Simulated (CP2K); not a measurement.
# NiS (P6_3/mmc) in CP2K: a series of runs

The runs below take NiS through single point, with OLYP, RPBE, rev-vdW-DF2.

Program: CP2K 2026.2. These are calculated values, not measurements. Logs are shortened: lines on timing, memory, paths and dates and some standing lists are left out, and cuts for length are marked.

**1. The crystal as given**

Symmetry: P6_3/mmc, No. 194, hexagonal system. The conventional cell has a = 3.425 Å, b = 3.425 Å, c = 5.340 Å, α = 90.00°, β = 90.00°, γ = 120.00°. Ni (site symmetry -3m) is surrounded by 6 S at 2.39 Å and 2 Ni at 2.67 Å. Around S (site symmetry -6m2) lie 6 Ni at 2.39 Å.

**2. Single point, OLYP, collinear spin, ferromagnetic start**

nis_scf.inp reads:

```
&GLOBAL
  PROJECT nis_scf
  RUN_TYPE ENERGY_FORCE
  PRINT_LEVEL LOW
&END GLOBAL
&FORCE_EVAL
  METHOD QS
  STRESS_TENSOR ANALYTICAL
  &DFT
    BASIS_SET_FILE_NAME BASIS_MOLOPT_UCL
    BASIS_SET_FILE_NAME BASIS_MOLOPT_UZH
    POTENTIAL_FILE_NAME GTH_POTENTIALS
    UKS T
    MULTIPLICITY 3
    &MGRID
      CUTOFF 1000
      REL_CUTOFF 60
      NGRIDS 4
    &END MGRID
    &QS
      METHOD GPW
      EPS_DEFAULT 1.0E-9
    &END QS
    &KPOINTS
      SCHEME MONKHORST-PACK 9 9 5
      GAMMA_CENTERED T
      SYMMETRY T
      SYMMETRY_BACKEND SPGLIB
    &END KPOINTS
    &SCF
      SCF_GUESS ATOMIC
      EPS_SCF 1.0E-6
      MAX_SCF 150
      ADDED_MOS 20 22
      CHOLESKY OFF
      EPS_EIGVAL 1.0E-7
      &DIAGONALIZATION ON
        ALGORITHM STANDARD
      &END DIAGONALIZATION
      &MIXING ON
        METHOD PULAY_MIXING
        ALPHA 0.4
        BETA 1.5
        NBUFFER 6
      &END MIXING
      &SMEAR ON
        METHOD FERMI_DIRAC
        ELECTRONIC_TEMPERATURE [K] 580.226
      &END SMEAR
    &END SCF
    &XC
      &XC_FUNCTIONAL
        &GGA_X_OPTX
        &END GGA_X_OPTX
        &GGA_C_LYP
        &END GGA_C_LYP
      &END XC_FUNCTIONAL
    &END XC
    &PRINT
      &KPOINTS ON
      &END KPOINTS
      &MULLIKEN ON
      &END MULLIKEN
      &MO ON
        ENERGIES T
        OCCUPATION_NUMBERS T
        &EACH
          QS_SCF 0
        &END EACH
        ADD_LAST NUMERIC
      &END MO
      &E_DENSITY_CUBE ON
        STRIDE 2
      &END E_DENSITY_CUBE
      &V_HARTREE_CUBE ON
        STRIDE 2
      &END V_HARTREE_CUBE
      &ELF_CUBE ON
        STRIDE 2
      &END ELF_CUBE
    &END PRINT
  &END DFT
  &SUBSYS
    &CELL
      A 3.4250000000 0.0000000000 0.0000000000
      B -1.7125000000 2.9661370080 0.0000000000
      C 0.0000000000 0.0000000000 5.3400000000
      PERIODIC XYZ
    &END CELL
    &COORD
      SCALED
      Ni  0.0000000000 0.0000000000 0.5000000000
      Ni  0.0000000000 0.0000000000 0.0000000000
      S   0.6666666667 0.3333333333 0.7500000000
      S   0.3333333333 0.6666666667 0.2500000000
    &END COORD
    &KIND Ni
      BASIS_SET TZVP-MOLOPT-SR-GTH-q18
      POTENTIAL GTH-PBE-q18
      MAGNETIZATION 1.0
    &END KIND
    &KIND S
      BASIS_SET TZVP-MOLOPT-PBE-GTH-q6
      POTENTIAL GTH-PBE-q6
      POTENTIAL_FILE_NAME POTENTIAL_UZH
    &END KIND
    &PRINT
      &ATOMIC_COORDINATES ON
      &END ATOMIC_COORDINATES
      &CELL ON
      &END CELL
      &SYMMETRY ON
      &END SYMMETRY
    &END PRINT
  &END SUBSYS
  &PRINT
    &FORCES ON
    &END FORCES
    &STRESS_TENSOR ON
    &END STRESS_TENSOR
  &END PRINT
&END FORCE_EVAL
```

Potentials or basis: GTH_POTENTIALS Ni GTH-PBE-q18; POTENTIAL_UZH S GTH-PBE-q6; TZVP-MOLOPT-SR-GTH, TZVP-MOLOPT-PBE-GTH basis.

Launch:

```
$ OMP_NUM_THREADS=1 cp2k.psmp -i nis_scf.inp -o nis_scf.out
```

nis_scf.out:

```text

 CP2K| version string:                                       CP2K version 2026.2
 CP2K| Input file name                                               nis_scf.inp

 GLOBAL| Force Environment number                                              1
 GLOBAL| Basis set file name                                    BASIS_MOLOPT_UCL
 GLOBAL| Potential file name                                      GTH_POTENTIALS
 GLOBAL| MM Potential file name                                     MM_POTENTIAL
 GLOBAL| Coordinate file name                                      __STD_INPUT__
 GLOBAL| Method name                                                        CP2K
 GLOBAL| Project name                                                    nis_scf
 GLOBAL| Run type                                                   ENERGY_FORCE
 GLOBAL| FFT library                                                       FFTW3
[... 8 lines left out ...]
 GLOBAL| CPU model name                                                  UNKNOWN

 CELL| Volume [angstrom^3]:                                            54.249163
 CELL| Vector a [angstrom]:       3.425     0.000     0.000   |a| =     3.425000
 CELL| Vector b [angstrom]:      -1.713     2.966     0.000   |b| =     3.425000
 CELL| Vector c [angstrom]:       0.000     0.000     5.340   |c| =     5.340000
 CELL| Angle (b,c), alpha [degree]:                                    90.000000
 CELL| Angle (a,c), beta  [degree]:                                    90.000000
 CELL| Angle (a,b), gamma [degree]:                                   120.000000
 CELL| Numerically orthorhombic:                                              NO
 CELL| Periodicity                                                           XYZ

 CELL_REF| Volume [angstrom^3]:                                        54.249163
 CELL_REF| Vector a [angstrom     3.425     0.000     0.000   |a| =     3.425000
 CELL_REF| Vector b [angstrom    -1.713     2.966     0.000   |b| =     3.425000
 CELL_REF| Vector c [angstrom     0.000     0.000     5.340   |c| =     5.340000
 CELL_REF| Angle (b,c), alpha [degree]:                                90.000000
 CELL_REF| Angle (a,c), beta  [degree]:                                90.000000
 CELL_REF| Angle (a,b), gamma [degree]:                               120.000000
 CELL_REF| Numerically orthorhombic:                                          NO
 CELL_REF| Periodicity                                                       XYZ
[... 9 lines left out ...]
 TOTAL NUMBERS AND MAXIMUM NUMBERS

  Total number of            - Atomic kinds:                                   2
                             - Atoms:                                          4
                             - Shell sets:                                     4
                             - Shells:                                        36
                             - Primitive Cartesian functions:                 20
                             - Cartesian basis functions:                    118
                             - Spherical basis functions:                    104

  Maximum angular momentum of- Orbital basis functions:                        3
                             - Local part of the GTH pseudopotential:          2
                             - Non-local part of the GTH pseudopotential:      3

 MODULE QUICKSTEP: ATOMIC COORDINATES IN ANGSTROM

   Atom Kind Element         X             Y             Z       Z(eff)     Mass
      1    1 Ni   28      0.000000      0.000000      2.670000  18.0000  58.6934
      2    1 Ni   28      0.000000      0.000000      0.000000  18.0000  58.6934
      3    2 S    16      1.712500      0.988712      4.005000   6.0000  32.0650
      4    2 S    16     -0.000000      1.977425      1.335000   6.0000  32.0650

 Crystal Symmetry Information
       International Symbol:                                            P6_3/mmc
       Point Group Symbol:                                                 6/mmm
       Schoenflies Symbol:                                                 D6h^4
       Number of Symmetry Operations:                                         24

 SCF PARAMETERS         Density guess:                                    ATOMIC
                        --------------------------------------------------------
                        max_scf:                                             150
                        max_scf_history:                                       0
                        max_diis:                                              4
[... 5 lines left out ...]
                        --------------------------------------------------------
                        level_shift [a.u.]:                             0.000000
                        added MOs                                        20   22
                        --------------------------------------------------------
                        Mixing method:                              PULAY_MIXING
                                                charge density mixing in g-space
                        --------------------------------------------------------
                        Smear method:                                FERMI_DIRAC
                        Electronic temperature [K]:                        580.2
                        Electronic temperature [a.u.]:                  1.84E-03
                        Accuracy threshold:                             1.00E-10
                        --------------------------------------------------------
                        No outer SCF
[... 53 lines left out ...]

 Spin 1

 Number of electrons:                                                         25
 Number of occupied orbitals:                                                 25
 Number of molecular orbitals:                                                45

 Spin 2

 Number of electrons:                                                         23
 Number of occupied orbitals:                                                 23
 Number of molecular orbitals:                                                45

 Number of orbital functions:                                                104
 Number of independent orbital functions:                                    104

 SCF WAVEFUNCTION OPTIMIZATION

  Step     Update method      Time    Convergence         Total energy    Change
  ------------------------------------------------------------------------------
     1 NoMix/Diag. 0.40E+00    5.3     0.70966638      -360.2039583350 -3.60E+02
     2 Pulay/Diag. 0.40E+00    5.8     0.18026751      -351.1074521224  9.10E+00
     3 Pulay/Diag. 0.40E+00    5.8     0.03814525      -363.8459032566 -1.27E+01
     4 Pulay/Diag. 0.40E+00    5.8     0.01361917      -360.2666787282  3.58E+00
     5 Pulay/Diag. 0.40E+00    5.8     0.00520230      -359.3958788833  8.71E-01
     6 Pulay/Diag. 0.40E+00    5.8     0.02130655      -359.4882641457 -9.24E-02
     7 Pulay/Diag. 0.40E+00    5.8     0.00878611      -359.4182844384  7.00E-02
     8 Pulay/Diag. 0.40E+00    5.8     0.04210207      -359.5198020426 -1.02E-01
     9 Pulay/Diag. 0.40E+00    5.7     0.00786702      -359.4164996400  1.03E-01
    10 Pulay/Diag. 0.40E+00    5.8     0.00115292      -359.4194141689 -2.91E-03
    11 Pulay/Diag. 0.40E+00    5.7     0.00199962      -359.4671140573 -4.77E-02
    12 Pulay/Diag. 0.40E+00    5.7     0.00088703      -359.5526168253 -8.55E-02
    13 Pulay/Diag. 0.40E+00    5.7     0.00028590      -359.5179270018  3.47E-02
    14 Pulay/Diag. 0.40E+00    5.7     0.00007424      -359.5047956110  1.31E-02
    15 Pulay/Diag. 0.40E+00    5.7     0.00000464      -359.5017011372  3.09E-03
    16 Pulay/Diag. 0.40E+00    5.6     0.00000327      -359.5019064208 -2.05E-04
    17 Pulay/Diag. 0.40E+00    5.6     0.00000077      -359.5018846945  2.17E-05

  *** SCF run converged in    17 steps ***

  Electronic density on regular grids:        -47.9999994461        0.0000005539
  Core density on regular grids:               47.9999999804       -0.0000000196
  Total charge density on r-space grids:        0.0000005342
  Total charge density g-space grids:           0.0000005342

  Overlap energy of the core charge distribution:               0.00000000000005
  Self energy of the core charge distribution:               -570.62422774411232
  Core Hamiltonian energy:                                    158.01089389685413
  Hartree energy:                                              92.12172316870777
  Exchange-correlation energy:                                -39.00941528528803
  Electronic entropic energy:                                  -0.00085872976572
  Fermi energy:                                                 0.36577556415349

  Total energy:                                              -359.50188469451899
  Total energy (extrapolated to T->0):                       -359.50145532963614

 MO| ALPHA EIGENVALUES AND OCCUPATION NUMBERS FOR K POINT 1
 MO|
 MO|  Index      Eigenvalue [a.u.]        Eigenvalue [eV]             Occupation
 MO|      1              -3.527996             -96.001650               1.000000
 MO|      2              -3.527952             -96.000459               1.000000
 MO|      3              -1.934712             -52.646185               1.000000
 MO|      4              -1.934074             -52.628821               1.000000
 MO|      5              -1.933439             -52.611551               1.000000
 MO|      6              -1.933376             -52.609842               1.000000
[... 700 lines left out ...]
 MO|     44               1.204094              32.765057               0.000000
 MO|     45               1.289771              35.096446               0.000000
 MO| Sum:                                                              23.719066
 MO| E(Fermi):            0.365776 a.u.          9.953259 eV

 [... the levels of further k-points ...]

  Integrated spin density:                                         -0.0000034703
  Integrated absolute spin density:                                 0.0000111382

 The sum of alpha and beta density is written in Cube    file format to the file:

 nis_scf-ELECTRON_DENSITY-1_0.cube

 The spin density is written in Cube    file format to the file:

 nis_scf-SPIN_DENSITY-1_0.cube

 !-----------------------------------------------------------------------------!
                     Mulliken Population Analysis

 #  Atom  Element  Kind  Atomic population (alpha,beta) Net charge  Spin moment
       1     Ni       1         9.126278     9.126283    -0.252561    -0.000006
       2     Ni       1         9.126284     9.126277    -0.252561     0.000008
       3     S        2         2.873718     2.873720     0.252561    -0.000002
       4     S        2         2.873718     2.873721     0.252561    -0.000004
 # Total charge and spin       23.999998    24.000002     0.000000    -0.000003

 !-----------------------------------------------------------------------------!

               ----- ELF is computed on the real space grid -----

 ELF is written in Cube    file format to the file:

 nis_scf-ELF_S1-1_0.cube

 ELF is written in Cube    file format to the file:

 nis_scf-ELF_S2-1_0.cube

 ENERGY| Total FORCE_EVAL ( QS ) energy [hartree]           -359.501875684365245

 FORCES| Atomic forces [hartree/bohr]
 FORCES|   Atom     x               y               z               |f|
 FORCES|      1 -3.26519594E-12  5.84989126E-12 -1.03220994E-08   1.03221016E-08
 FORCES|      2 -3.02404424E-12  5.60358209E-12 -1.08450136E-08   1.08450155E-08
 FORCES|      3 -1.99046852E-10  8.23491564E-11  2.22972745E-08   2.22983150E-08
 FORCES|      4  2.05343730E-10 -9.38405736E-11 -2.51241897E-09   2.52254260E-09
 FORCES| Sum     7.63810235E-15 -3.79438074E-14 -1.38225752E-09
 FORCES| Total atomic force                                       1.38225752E-09

 STRESS| Analytical stress tensor [bar]
 STRESS|                        x                   y                   z
 STRESS|      x       -6.75758890325E+03   1.69199719682E-01   2.10600634968E-04
 STRESS|      y        1.69199719682E-01  -6.75737464376E+03   1.21336119302E-04
 STRESS|      z        2.10600634968E-04   1.21336119302E-04  -3.72266092205E+04
 STRESS| 1/3 Trace                                            -1.69138575892E+04
 STRESS| Determinant                                          -1.69989949924E+12

 STRESS| Eigenvectors and eigenvalues of the analytical stress tensor [bar]
 STRESS|                        1                   2                   3
 STRESS| Eigenvalues  -3.72266092205E+04  -6.75768203665E+03  -6.75728151036E+03
 STRESS|      x          -0.000000006912      0.876055040967      0.482211120980
 STRESS|      y          -0.000000003982     -0.482211120980      0.876055040967
 STRESS|      z           1.000000000000      0.000000004135      0.000000006822
```

Run time: 2 min. Hardware: 1 thread of Arm Neoverse V2, shared host; peak memory 0.79 GiB.

Results:

| Property | Result |
| --- | --- |
| Free energy | -9782.5435 eV |
| Pressure | -1.7 GPa |
| Net moment | 0.00 μB per cell |
| Absolute moment | 0.00 μB per cell |
| Mulliken charges | Ni -0.25; S +0.25 e |

Stress tensor (GPa, compression positive):
```
-0.68  0.00  0.00
 0.00 -0.68  0.00
 0.00  0.00 -3.72
```

Caveat: Mulliken charges move with the basis; the potentials were made for another functional, which shifts forces and pressure; the basis of atomic orbitals isn't converged, which shifts pressures, moduli and gaps.

**3. Single point, RPBE, collinear spin, ferromagnetic start**

Changes to nis_scf.inp since step 2:

```diff
@@ -52,6 +52,6 @@
       &XC_FUNCTIONAL
-        &GGA_X_OPTX
-        &END GGA_X_OPTX
-        &GGA_C_LYP
-        &END GGA_C_LYP
+        &GGA_X_RPBE
+        &END GGA_X_RPBE
+        &GGA_C_PBE
+        &END GGA_C_PBE
       &END XC_FUNCTIONAL
```

Potentials or basis: GTH_POTENTIALS Ni GTH-PBE-q18; POTENTIAL_UZH S GTH-PBE-q6; TZVP-MOLOPT-SR-GTH, TZVP-MOLOPT-PBE-GTH basis.

Launch:

```
$ OMP_NUM_THREADS=1 cp2k.psmp -i nis_scf.inp -o nis_scf.out
```

Run time: 2.2 min. Hardware: 1 thread of Arm Neoverse V2, shared host; peak memory 0.79 GiB.

Results (log left out):

```
Free energy      : -9774.1482 eV
Pressure         : 2.2 GPa
Net moment       : 0.00 μB per cell
Absolute moment  : 0.00 μB per cell
Mulliken charges : Ni -0.27; S +0.27 e
```

Stress tensor (GPa, compression positive):
```
3.19 0.00 0.00
0.00 3.19 0.00
0.00 0.00 0.25
```

Caveat: Mulliken charges move with the basis; the potentials were made for another functional, which shifts forces and pressure; the basis of atomic orbitals isn't converged, which shifts pressures, moduli and gaps.

[end of part 1 of 2]
